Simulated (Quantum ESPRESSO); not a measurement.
Set up this calculation in Quantum ESPRESSO 7.5, as the native input.

- Task: relaxation of cell and atoms
- Functional: PBEsol
- Potentials or basis: GBRV 1.5 PBEsol
- Cutoff: 871 eV
- Density cutoff: 7007 eV
- k mesh: 9 × 9 × 9
- Occupations: fermi-dirac, width 0.05 eV
- Spin: no spin polarisation
- Target pressure: 2 GPa
- Mixing beta: 0.5
- Most SCF iterations: 120
- SCF threshold: 4e-10 Ry
- Most ionic steps: 40
- Forc conv thr: 0.0004 Ry/bohr
- Etot conv thr: 1e-05 Ry
- Ion dynamics: bfgs
- Cell dynamics: bfgs
- Press conv thr: 0.3 kbar

CuPd (Skaergaardite):

```
CELL_PARAMETERS angstrom
2.98800 0.00000 0.00000
0.00000 2.98800 0.00000
0.00000 0.00000 2.98800
ATOMIC_POSITIONS crystal
Pd 0.50000 0.50000 0.50000
Cu 0.00000 0.00000 0.00000
```

The input as run:

pw.in

```
&CONTROL
  calculation = 'vc-relax'
  prefix = 'pwscf'
  outdir = './tmp'
  pseudo_dir = './pseudo'
  tprnfor = .true.
  tstress = .true.
  disk_io = 'low'
  nstep = 40
  forc_conv_thr = 0.0004
  etot_conv_thr = 1d-05
/
&SYSTEM
  ibrav = 0
  nat = 2
  ntyp = 2
  ecutwfc = 64
  ecutrho = 515
  nbnd = 25
  occupations = 'smearing'
  smearing = 'fd'
  degauss = 0.00367493
/
&ELECTRONS
  conv_thr = 4d-10
  electron_maxstep = 120
  mixing_beta = 0.5
/
&IONS
  ion_dynamics = 'bfgs'
/
&CELL
  cell_dynamics = 'bfgs'
  press = 20
  press_conv_thr = 0.3
/
ATOMIC_SPECIES
Pd   106.4200 pd_pbesol_v1.4.uspp.F.UPF
Cu    63.5460 cu_pbesol_v1.2.uspp.F.UPF
CELL_PARAMETERS angstrom
   2.9880000000    0.0000000000    0.0000000000
   0.0000000000    2.9880000000    0.0000000000
   0.0000000000    0.0000000000    2.9880000000
ATOMIC_POSITIONS crystal
Pd     0.5000000000    0.5000000000    0.5000000000
Cu     0.0000000000    0.0000000000    0.0000000000
K_POINTS automatic
9 9 9 0 0 0
```

Potentials or basis: GBRV 1.5 PBEsol.

Command:

```bash
$ OMP_NUM_THREADS=1 mpirun -n 2 pw.x -nk 2 -in pw.in > pw.out
```

It gave:

* Relaxed volume: 12.88 Å³/atom
* Relaxed cell: a = 2.954 Å, b = 2.954 Å, c = 2.954 Å, α = 90.00°, β = 90.00°, γ = 90.00°
* Space group after relaxing (to 0.05 Å): Pm-3m (No. 221)
* Energy change on relaxing (the enthalpy is what falls): -3.4 meV/atom
* Ionic steps: 3
* Pressure after relaxing: 2.1 GPa
* Band gap on the k mesh: none (metal or under the smearing width)

Wall time 46 s on 2 MPI ranks on Arm Neoverse V2 (shared host), peak memory 0.26 GiB a rank.
